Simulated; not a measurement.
# SbPt: a line through an energy map

One table from this session's results is given with a row withheld; the runs are named, their logs left out.

Program: an electronic-structure code. Level of theory: DFT PBE, scalar-relativistic, plane waves, PAW. These are calculated values, not measurements.

56 further runs of the same task are left out: 56 set aside as unsound or not needed.

### The structure to begin with

The structure is hexagonal, space group P6_3/mmc (No. 194). The conventional cell has a = 4.228 Å, b = 4.228 Å, c = 5.547 Å, α = 90.00°, β = 90.00°, γ = 120.00°. Around Sb (site symmetry -6m2) lie 6 Pt at 2.81 Å. Pt (site symmetry -3m) has 2 Pt at 2.77 Å and 6 Sb at 2.81 Å as nearest neighbours.

Structure file:

```
CELL_PARAMETERS angstrom
4.22753 0.00000 0.00000
-2.11377 3.66115 0.00000
0.00000 0.00000 5.54733
ATOMIC_POSITIONS crystal
Sb 0.33333 0.66667 0.25000
Sb 0.66667 0.33333 0.75000
Pt 0.00000 0.00000 0.00000
Pt 0.00000 0.00000 0.50000
```

It is the result of an earlier relaxation at this level (volume 21.46 Å³/atom; gap on the mesh: none (metal)).

### Plan of the line

The energy is mapped over volume and a fixed ferromagnetic moment.

The axes are (1) volume per atom: 9 values from 18.89 to 24.04 Å³; (2) total spin moment of the cell, held fixed: 11 values from 0.0 to 1.0 μB.

Nothing else is relaxed (shape and fractional coordinates fixed). Points are written as (first, second).

The first run:

The input, input.yaml:

```yaml
crystal:
  lattice:
    - [4.0511698669, 0.0, 0.0]
    - [-2.0255849335, 3.5084160198, 0.0]
    - [0.0, 0.0, 5.3159075432]
  atoms:
    - { symbol: Sb, position: [0.3333333333, 0.6666666667, 0.25] }
    - { symbol: Sb, position: [0.6666666667, 0.3333333333, 0.75] }
    - { symbol: Pt, position: [0.0, 0.0, 0.0], spin: 0.25 }
    - { symbol: Pt, position: [0.0, 0.0, 0.5], spin: 0.25 }
basis:
  ecutwfc: 420
kpoints:
  mp_grid: { grid: [12, 12, 8] }
hamiltonian:
  xc: pbe
scf:
  occupations: { method: gaussian, width: 0.15 }
  lower_state_search: "off"
output:
  forces: true
  stress: true
  eigenvalues: true
  populations: true
magnetization:
  spin_polarized: true
  initial_magnetization: 0.5
  spin_locking: { lock_magnetization: hard }
```

On the command line:

```
$ dft run input.yaml --threads 4 --pin off --max-ram 8192MiB --backend cpu --events-out ev --progress --plain --runs-dir out
```

Among the steps run: Grid point (18.89 Å³, 0.5 μB); The run at (19.53 Å³, 0.5 μB); Grid point (20.18 Å³, 0.5 μB); Point (20.82 Å³, 0.5 μB); The run at (21.46 Å³, 0.5 μB); Grid point (22.11 Å³, 0.5 μB); The run at (22.75 Å³, 0.5 μB); Point (23.40 Å³, 0.5 μB); The run at (24.04 Å³, 0.5 μB).

One table of the session follows, with a row left open; its other results are not shown here.

| volume per atom (Å³) | energy (meV/atom) | pressure (GPa) |
| --- | --- | --- |
| 18.89 | 159 | 22.3 |
| 19.53 | ? | ? |
| 20.18 | 36 | 9.3 |
| 20.82 | 9 | 4.3 |
| 21.46 | 0 | 0.2 |
| 22.11 | 6 | −3.2 |
| 22.75 | 25 | −6.0 |
| 23.40 | 54 | −8.4 |
| 24.04 | 92 | −10.3 |

Estimate the missing values for volume per atom (Å³) = 19.53.

Worked estimate for «energy (meV/atom)». A straight line through the neighbours (18.89, 159) and (20.18, 36) gives 159 + (36 − 159) × (19.53 − 18.89) / (20.18 − 18.89) = 98; a parabola fitted to 3 rows on both sides gives 87.

As computed: energy (meV/atom): 85; pressure (GPa): 15.2. In «energy (meV/atom)» the line misses by +13 and the parabola by +2.

Energies count from the lowest point of the line.

What this shows: The lowest point of the line is at 21.46 Å³. Three points round the minimum, joined by a parabola, put the minimum at 21.526 Å³, with a curvature of about 36 meV/atom per (Å³)². The well is lopsided: two grid steps out, the energy rises by 36 meV/atom towards smaller values and 25 meV/atom towards larger ones. The highest point computed, at 18.89 Å³, lies 159 meV/atom above the lowest. This is one cut through a surface in two coordinates; the map's lowest point lies off it. Spin-orbit coupling is left out for Pt, Sb.

Caveats from the session: Warnings in the runs' records: stress scf threshold loose.

Cost: 12 timed runs behind this (inputs of 4 atoms) took 5.5 s to 16 min of wall time each (median 10 s), on 4 threads of Arm Neoverse V2. Among them: PBE single point (9 runs), 7.7 to 13 s each; PBE cell relaxation, 18 s. This isn't a like-for-like benchmark. The hosts were shared with other jobs. The program was a development build.
